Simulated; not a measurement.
**ZrTiN2 under changes of volume**

One of the cells (11.124 Å³/atom); the others are scaled copies at fixed shape and fractional positions:

```xyz
4
Lattice="3.1587 0.0000 0.0000 0.0000 3.1587 0.0000 0.0000 0.0000 4.4597" Properties=species:S:1:pos:R:3 pbc="T T T"
Zr    0.0000    0.0000    0.0000
Ti    1.5794    1.5794    2.2298
N     1.5794    1.5794    0.0000
N     0.0000    0.0000    2.2298
```

The cell comes from a database or a generator and needn't be the stable form of this composition.

| Quantity | Value |
| --- | --- |
| Program | unnamed code |
| Functional | LDA |
| Potentials or basis | built-in PAW |
| Cutoff | 420 eV (not typed: the program's choice for these potentials) |
| k mesh | 8 × 8 × 6 |
| Occupations | fermi-dirac, width 0.05 eV |
| Spin | no spin polarisation |

```csv
volume (Å³/atom),energy over the lowest point (meV/atom),pressure (GPa)
10.457,0.00,0.6
10.679,3.36,-5.3
10.902,?,?
11.124,32.63,-15.3
11.347,57.01,-19.6
11.569,86.94,-23.4
11.792,121.85,-26.8
```

Question: What does the run at 10.902 Å³/atom give?

Answer: Energy over the lowest point 14.53 meV/atom; pressure -10.6 GPa.

Worked out: A Birch-Murnaghan fit of order 3 (a polynomial in V^(-2/3)) to the other rows has its minimum at 10.48 Å³/atom with B0 = V·E''(V) = 293 GPa and B' = 4.4 at fixed shape and positions, which overstates the stiffness. It gives 14.54 meV/atom at 10.902 Å³/atom, against the run's 14.53, and -dE/dV = -10.6 GPa, against -10.6.

Energies are extrapolated to zero smearing.

Caveats: the PAW data sets come from PBE, with cores solved anew for the run's functional, which leaves a small shift of forces and pressure.

Cost: 7 timed runs behind this (LDA single point; inputs of 4 atoms) needed 1.8 to 2.7 s of wall time each (median 2.1 s), on 2 threads of Arm Neoverse V1. Launch command: `dft run input.yaml --threads 2 --pin off --max-ram 5632MiB --backend cpu --events-out ev --progress --plain --runs-dir out`. The hosts were shared, so the times are rough. The program was a development build.
